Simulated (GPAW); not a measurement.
Crystal: SnAs.

```
Sn As
1.0
     0.00000    2.84050    2.84050
     2.84050    0.00000    2.84050
     2.84050    2.84050    0.00000
Sn As
1 1
Direct
  0.00000 0.00000 0.00000
  0.50000 0.50000 0.50000
```

Base run:

```yaml
Program: GPAW 26.7.0
Functional: PBEsol
Potentials_or_basis: PAW data sets generated in the run's folder for this functional
Cutoff: 600 eV
Basis: pw
k_mesh: 8 × 8 × 8
Occupations: fermi-dirac, width 0.05 eV
Spin: no spin polarisation
```

Its results: pressure 1.2 GPa.

Question: After a change of settings the same cell gave: pressure 0.1 GPa. Which change was it?
A. k mesh from 8 × 8 × 8 to 7 × 7 × 7; spin from no spin polarisation to spin-orbit coupling, no magnetisation
B. functional from PBEsol to BLYP; band points from 100 to 60
C. cutoff from 600 eV to 450 eV; k mesh from 8 × 8 × 8 to 7 × 7 × 7

Answer: C.

Caveats: the cutoff is short for stress and forces, so pressures can be off by a GPa or more (some runs).

Not every run made on this cell is shown here.

Timing: 5 timed runs behind this (inputs of 2 atoms) took 6.8 to 65 s of wall time each (median 56 s), on one thread of Arm Neoverse V1 or Arm Neoverse V2. The hosts were shared with other jobs, which can slow a run.
